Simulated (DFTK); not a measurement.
A run of DFTK 0.8.2 is set up as follows.

File run.jl:

```julia
using DFTK
using PseudoPotentialData
using Unitful, UnitfulAtomic
using LinearAlgebra, Printf
include("save.jl")
disable_threading()

# lattice vectors are the columns
lattice = austrip(1u"Å") * [  3.8535231672  -1.9267615836            0.0;
                      0.0   3.3372489569            0.0;
                      0.0            0.0   5.9272598622]
symbols   = [:Bi, :Bi, :O, :O, :O]
positions = [[0.3333333333, 0.6666666667, 0.24351765],
             [0.6666666667, 0.3333333333, 0.75648235],
             [0.0, 0.0, 0.0],
             [0.3333333333, 0.6666666667, 0.63151871],
             [0.6666666667, 0.3333333333, 0.36848129]]
pseudopotentials = PseudoFamily("dojo.nc.sr.pbesol.v0_4_1.standard.upf")
elements = Dict(s => ElementPsp(s, pseudopotentials) for s in unique(symbols))
atoms    = [elements[s] for s in symbols]

build_model(lattice, positions; symmetries=true) =
    model_DFT(lattice, atoms, positions;
              functionals=PBEsol(),
              temperature=austrip(0.05u"eV"),
              smearing=Smearing.FermiDirac(),
              symmetries)
Ecut  = 42.0  # hartree
kgrid = [8, 8, 5]
tol   = 1e-6
to_GPa = ustrip(uconvert(u"GPa", 1u"hartree/bohr^3"))

model = build_model(lattice, positions)
basis = PlaneWaveBasis(model; Ecut, kgrid)
display(basis)
scfres = self_consistent_field(basis;
                               tol,
                               nbandsalg=AdaptiveBands(model; n_bands_converge=30))
display(scfres.energies)
@printf "Fermi level: %.6f eV\n" ustrip(auconvert(u"eV", something(scfres.εF, NaN)))
forces = compute_forces_cart(scfres)
println("Forces (eV/Å)")
for (s, f) in zip(symbols, forces)
    @printf "%-3s %12.6f %12.6f %12.6f\n" s ustrip.(auconvert.(u"eV/Å", f))...
end
stress = compute_stresses_cart(scfres)
println("Stress (GPa)")
display(round.(stress * to_GPa; digits=4))
println("Levels at the first k-point (eV): ", round.(ustrip.(auconvert.(u"eV", scfres.eigenvalues[1][1:scfres.n_bands_converge])); digits=4))
save_scf!(scfres; forces, stress)
```

Potentials or basis: dojo.nc.sr.pbesol.v0_4_1.standard.upf (PBEsol).

Launch:

```console
$ julia --threads=1 run.jl  # save.jl only writes the numbers to a file and isn't shown; printed stress counts tension as positive; times include loading and compiling
```

Problem. What does it give for the band gap on the k mesh?

Solution. 1.24 eV, indirect (least direct gap 1.69 eV).

Problem. Predict the largest force.

Solution. 0.162 eV/Å.

Forces on the atoms (eV/Å):
```
Bi   0.000  0.000 -0.162
Bi   0.000  0.000  0.162
O    0.000  0.000  0.000
O    0.000  0.000  0.037
O    0.000  0.000 -0.037
```

Caveat: the files of the heavy main-group elements may lack f projectors, which makes oxides come out too large; spin-orbit coupling is left out, which as a rule narrows the gap of such compounds by several tenths of an eV; an odd mesh through Γ misses points on the zone boundary, where band edges often lie.

Cost: the PBEsol single point behind this (5 atoms in its input) needed 6.8 min on one thread of Intel Xeon Platinum 8488C (Sapphire Rapids). The host was shared with other jobs, which can slow a run.
